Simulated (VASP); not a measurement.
TaP: equation of state with PBEsol

Crystal: TaP.

```
Ta P
1.0
    -1.66250    1.66250    5.70070
     1.66250   -1.66250    5.70070
     1.66250    1.66250   -5.70070
Ta P
2 2
Direct
  0.74958 0.74958 0.00000
  0.49958 0.99958 0.50000
  0.16642 0.16642 0.00000
  0.91642 0.41642 0.50000
```

The cell is a database's computed one.

- Program: VASP 6.6.1
- Task: equation of state
- Functional: PBEsol
- Potentials or basis: VASP PAW PBE potentials, release 64 (Ta_pv, P)
- Cutoff: 520 eV
- k mesh: 11 × 11 × 11
- Occupations: fermi-dirac, width 0.05 eV
- Spin: no spin polarisation
- Ladder: free
- Further INCAR settings: ALGO = Normal; EDIFF = 1e-07; NBANDS = 24

* Equilibrium volume: 15.48 Å³/atom
* Bulk modulus at fixed shape and positions: 222 GPa
* Pressure derivative of the bulk modulus: 4.3

Energy against volume, from the lowest point:
| volume (Å³/atom) | energy (meV/atom) |
| --- | --- |
| 14.811 | 21.46 |
| 15.126 | 5.73 |
| 15.441 | 0.00 |
| 15.756 | 3.28 |
| 16.071 | 14.64 |
| 16.386 | 33.28 |
| 16.702 | 58.43 |

All runs of the series together: 19 min on 1 thread of Intel(R) Xeon(R) 6975P-C (Granite Rapids), on a shared host.

Caveat: the cell was scaled at fixed shape and fractional positions, which overstates the stiffness of a crystal with free parameters, most of all of layers and chains; the PAW data sets were made with another functional, which shifts forces and pressure a little. Spin-orbit coupling is left out, which matters for the levels of Ta.
